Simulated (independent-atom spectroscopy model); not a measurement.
k-ratios are calculated against notional pure-element standards by Monte Carlo with 8000 tracks; absorption is included, secondary fluorescence is not, and H to Be give no line.

Problem. At 10 keV and take-off angle 52.5° a compound of density 6.623 g/cm³ gives the k-ratios Ba Lα 0.256, Sn Lα 0.728. It holds only these elements. What is its simplest formula?

Solution. The composition follows by iterating the matrix correction: BaSn₃, with mass fractions Ba 27.8 %, Sn 72.2 %. The matrix corrections, mass fraction over k-ratio, are Ba 1.09, Sn 0.99; the escaping fractions of the generated X-rays are Ba 0.93, Sn 0.95.

Run: 0.34 s of CPU time on 1 thread of Intel(R) Xeon(R) Processor @ 2.60GHz (shared host), peak memory 0.87 GiB. The time includes the standards where they had not yet been cached.
